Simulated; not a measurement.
# K2PtCl6: the cost of one run

Computed with an electronic-structure code (reference: DFT revPBE, plane waves, PAW, scalar-relativistic, no spin polarisation, unless a step's input says otherwise).

**1. The system as given**

The structure is cubic, space group Fm-3m (No. 225). Conventional cell: a = 9.691 Å, b = 9.691 Å, c = 9.691 Å, α = 90.00°, β = 90.00°, γ = 90.00°. Around Pt (site symmetry m-3m) lie 6 Cl at 2.48 Å. K (site symmetry -43m) is surrounded by 12 Cl at 3.43 Å. Around Cl (site symmetry 4mm) lie 1 Pt at 2.48 Å and 4 K at 3.43 Å.

Structure file:

```xyz
9
Lattice="0.0000 4.8454 4.8454 4.8454 0.0000 4.8454 4.8454 4.8454 0.0000" Properties=species:S:1:pos:R:3 pbc="T T T"
Pt    0.0000    0.0000    0.0000
K     2.4227    2.4227    2.4227
K     7.2681    7.2681    7.2681
Cl    2.4837    4.8454    4.8454
Cl    4.8454    2.4837    4.8454
Cl    7.2070    4.8454    4.8454
Cl    4.8454    7.2070    4.8454
Cl    4.8454    4.8454    2.4837
Cl    4.8454    4.8454    7.2070
```

**2. Reference**

File input.yaml:

```yaml
crystal:
  lattice:
    - [0.0, 4.84537147, 4.84537147]
    - [4.84537147, 0.0, 4.84537147]
    - [4.84537147, 4.84537147, 0.0]
  atoms:
    - { symbol: Pt, position: [0.0, 0.0, 0.0] }
    - { symbol: K, position: [0.25, 0.25, 0.25] }
    - { symbol: K, position: [0.75, 0.75, 0.75] }
    - { symbol: Cl, position: [0.7437, 0.2563, 0.2563] }
    - { symbol: Cl, position: [0.2563, 0.7437, 0.2563] }
    - { symbol: Cl, position: [0.2563, 0.7437, 0.7437] }
    - { symbol: Cl, position: [0.7437, 0.2563, 0.7437] }
    - { symbol: Cl, position: [0.2563, 0.2563, 0.7437] }
    - { symbol: Cl, position: [0.7437, 0.7437, 0.2563] }
  symmetry: { tolerance: 0.0003 }
kpoints:
  mp_grid: { grid: [3, 3, 3], shift: [0, 0, 0] }
magnetization:
  spin_polarized: false
scf:
  occupations: { method: fermi_dirac }
hamiltonian:
  pseudopotentials: { kind: paw }
  xc: revpbe
basis:
  ecutwfc: 420
output:
  forces: true
  stress: true
  eigenvalues: true
  write_density: true
  write_potential: true
  elf: true
  volumetric_format: npy
```

The run is started by

```console
dft run input.yaml --threads 1 --pin off --max-ram 2560MiB --backend cpu --events-out ev --progress --plain --runs-dir out
```

Q: Estimate wall time and peak memory on 1 thread of Arm Neoverse N1, shared host.

About 7.9 s, with a peak of 0.49 GiB.
